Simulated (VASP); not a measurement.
VPbO3 under changes of volume

One of the cells (12.407 Å³/atom); the others are scaled copies at fixed shape and fractional positions:

```
Pb V O
1.0
     3.95862    0.00000    0.00000
     0.00000    3.95862    0.00000
     0.00000    0.00000    3.95862
Pb V O
1 1 3
Direct
  0.00000 0.00000 0.00000
  0.50000 0.50000 0.50000
  0.50000 0.00000 0.50000
  0.50000 0.50000 0.00000
  0.00000 0.50000 0.50000
```

The cell comes from a database or a generator and needn't be the stable form of this composition.

```yaml
Program: VASP 6.6.1
Functional: PBE
Potentials_or_basis: VASP PAW PBE potentials, release 64 (Pb_d, V_sv, O)
Cutoff: 520 eV
k_mesh: 7 × 7 × 7
Occupations: fermi-dirac, width 0.05 eV
Spin: collinear spin, ferromagnetic start
Starting_moments: "[0.0, 2.0, 0.0, 0.0, 0.0] μB"
```

```csv
volume (Å³/atom),energy over the lowest point (meV/atom),pressure (GPa)
11.434,?,?
11.677,1.21,2.5
11.920,0.00,-1.3
12.407,13.47,-7.8
12.650,27.10,-10.5
12.893,44.60,-12.9
```

Task: What does the run at 11.434 Å³/atom give?

Result: Energy over the lowest point 8.66 meV/atom; pressure 6.8 GPa.

Worked out: A Birch-Murnaghan fit of order 3 (a polynomial in V^(-2/3)) to the other rows has its minimum at 11.85 Å³/atom with B0 = V·E''(V) = 182 GPa and B' = 4.4. It gives 8.57 meV/atom at 11.434 Å³/atom, against the run's 8.66, and -dE/dV = 7.0 GPa, against 6.8.

Energies are extrapolated to zero smearing.

Time and hardware: 6 timed runs behind this (PBE equation of state; inputs of 5 atoms) needed 84 to 91 s of wall time each (median 88 s), on one MPI rank of Intel Xeon Platinum 8488C (Sapphire Rapids). Launch command: `mpirun -np 1 vasp_std > vasp.out`. The hosts were shared with other jobs, which can slow a run.
